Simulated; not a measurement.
YRh2 under strain

Theory: DFT r2SCAN, scalar-relativistic, plane waves, PAW. Settings: 500 eV cutoff, 8×8×8 k-mesh, Gaussian smearing of 0.10 eV, no spin polarisation.

The relaxed crystal:

```
Y Rh
1.0
     0.00000    3.74913    3.74913
     3.74913    0.00000    3.74913
     3.74913    3.74913    0.00000
Y Rh
2 4
Direct
  0.50000 0.50000 0.50000
  0.75000 0.75000 0.75000
  0.12500 0.12500 0.12500
  0.62500 0.12500 0.12500
  0.12500 0.12500 0.62500
  0.12500 0.62500 0.12500
```

Deformation: biaxial strain in the a-b plane, with the length and tilt of c and the atoms relaxed, all within the symmetry that the strain leaves. Energies are extrapolated to zero smearing. Stress is positive in compression, on the Cartesian axes of the cell above.

```
strain (%)  ΔE (meV/atom) a (Å) b (Å) c (Å)  σxx (GPa)  σyy (GPa)  σzz (GPa)  σyz (GPa)  σxz (GPa)  σxy (GPa)
      -6.0          146.6  4.984  4.984  5.397      16.31      16.31      16.31       8.15       8.15      -8.15
      -4.0           61.4  5.090  5.090  5.357       9.88       9.88       9.88       4.93       4.93      -4.93
      -2.0           14.6  5.196  5.196  5.324       4.53       4.53       4.53       2.26       2.26      -2.26
      +0.0            0.0  5.302  5.302  5.302      -0.01      -0.01      -0.01       0.00       0.00       0.00
      +2.0           12.9  5.408  5.408  5.285      -3.67      -3.67      -3.67      -1.83      -1.83       1.83
      +4.0           47.3  5.514  5.514  5.269      -6.44      -6.44      -6.44      -3.23      -3.23       3.23
      +6.0           97.5  5.620  5.620  5.255      -8.53      -8.53      -8.53      -4.26      -4.26       4.26
```

Wall times with 6 atoms in the input, where recorded: r2SCAN single point, 38 s on one thread of Arm Neoverse N1; r2SCAN cell relaxation (6 runs), 3.5 to 4.4 min each on one thread of Arm Neoverse V2. Launch command: `dft run input.yaml --threads 1 --pin off --max-ram 2560MiB --backend cpu --events-out ev --progress --plain --runs-dir out`. This isn't a like-for-like benchmark. The hosts were shared, so the times are rough. The program was a development build.
